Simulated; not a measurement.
# Two runs on Zr

The cell is the one relaxed in the Materials Project (mp-41), not relaxed further here; entries there can be hypothetical.

First run: DFT, r2SCAN, all-electron LAPW, scalar-relativistic.

Command: `dft run input.yaml --threads 1 --pin off --max-ram 2048MiB --backend cpu --events-out ev --progress --plain --runs-dir out` The run took 11 s on 1 thread of Arm Neoverse V1, with other jobs on the host, peak memory 0.33 GiB.

```yaml
crystal:
  lattice:
    - [-1.7908472709, 1.7908472709, 1.7908472709]
    - [1.7908472709, -1.7908472709, 1.7908472709]
    - [1.7908472709, 1.7908472709, -1.7908472709]
  atoms:
    - { symbol: Zr, position: [0.0, 0.0, 0.0] }
kpoints:
  mp_grid: { grid: [13, 13, 13] }
scf:
  occupations: { method: fermi_dirac, width: 0.28 }
hamiltonian:
  xc: r2scan
  pseudopotentials: { kind: all_electron, lapw: { basis_error: 0.00025 } }
output:
  forces: true
  stress: true
  eigenvalues: true
```

Result: converged; pressure 1.93 GPa; no gap on the k mesh; 7 SCF iterations.

The input is then changed:

```diff
@@ -7,7 +7,8 @@
     - { symbol: Zr, position: [0.0, 0.0, 0.0] }
 kpoints:
-  mp_grid: { grid: [13, 13, 13] }
+  mp_grid: { grid: [16, 16, 16] }
 scf:
   occupations: { method: fermi_dirac, width: 0.28 }
+  algorithm: direct_min
 hamiltonian:
   xc: r2scan
```

(1) What does the second run give?

Results:

(1) It converged; energy at zero smearing -0.2 meV/atom from the first run; pressure 1.94 GPa; no gap on the k mesh; 6 SCF iterations.
